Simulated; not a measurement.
ScS:

```
Sc S
1.0
     0.00000    2.58300    2.58300
     2.58300    0.00000    2.58300
     2.58300    2.58300    0.00000
Sc S
1 1
Direct
  0.50000 0.50000 0.50000
  0.00000 0.00000 0.00000
```

Base run:

- Program: an electronic-structure code
- Functional: revPBE
- Potentials or basis: built-in PAW
- Cutoff: 420 eV (not typed: the program's choice for these potentials)
- k mesh: 9 × 9 × 9
- Occupations: fermi-dirac, width 0.05 eV
- Spin: no spin polarisation

Its results: band gap on the k mesh none (metal or under the smearing width); pressure 5.3 GPa.

Question: After a change of settings the same cell gave: band gap on the k mesh none (metal or under the smearing width); pressure 8.3 GPa. Which change was it?
A. functional from revPBE to RPBE
B. functional from revPBE to PBEsol
C. functional from revPBE to LDA
D. functional from revPBE to BLYP

Answer: D.

Caveats: the PAW data sets come from PBE, with cores solved anew for the run's functional, which leaves a small shift of forces and pressure.

Runs at the PBE level aren't shown here.

Timing: 6 timed runs behind this (inputs of 2 atoms) took 1.1 to 3.6 s of wall time each (median 1.2 s), on 2 threads of Arm Neoverse V2. Of these: LDA band structure, 1.1 s; BLYP band structure, 1.3 s. Each time covers all that its run computed. The hosts were shared, so the times are rough. The program was a development build.
